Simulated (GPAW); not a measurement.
The system is Cr.

```xyz
2
Lattice="2.7140 0.0000 0.0000 -1.3570 2.3504 0.0000 0.0000 0.0000 4.4100" Properties=species:S:1:pos:R:3 pbc="T T T"
Cr    1.3570    0.7835    3.3075
Cr    0.0000    1.5669    1.1025
```

This isn't the form of Cr at room conditions, which is bcc.

Base run:

| Quantity | Value |
| --- | --- |
| Program | GPAW 26.7.0 |
| Functional | LDA |
| Potentials or basis | the program's PAW data sets (release 1.2.1) made for this functional |
| Cutoff | 600 eV |
| Basis | pw |
| k mesh | 9 × 9 × 5 |
| Occupations | fermi-dirac, width 0.05 eV |
| Spin | collinear spin, ferromagnetic start |
| Starting moments | [3.0, 3.0] μB |

Its results: pressure -39.5 GPa; net moment 0.97 μB per cell; site moments Cr +0.42 μB.

Question: The run is repeated on the same cell with these changes: functional from LDA to PBEsol; potentials or basis from the program's PAW data sets (release 1.2.1) made for this functional to PAW data sets generated in the run's folder for this functional. What comes out?

Answer: Pressure -31.6 GPa; net moment -1.87 μB per cell; site moments Cr -0.83 μB.

Caveats: the pressure on the cell as given is tens of GPa.

Wall-clock times with 2 atoms in the input: LDA band structure, 75 s; PBEsol band structure, 84 s. They ran on one thread of Intel Xeon Platinum 8259CL (Skylake/Cascade Lake). This isn't a like-for-like benchmark. The hosts were shared with other jobs.
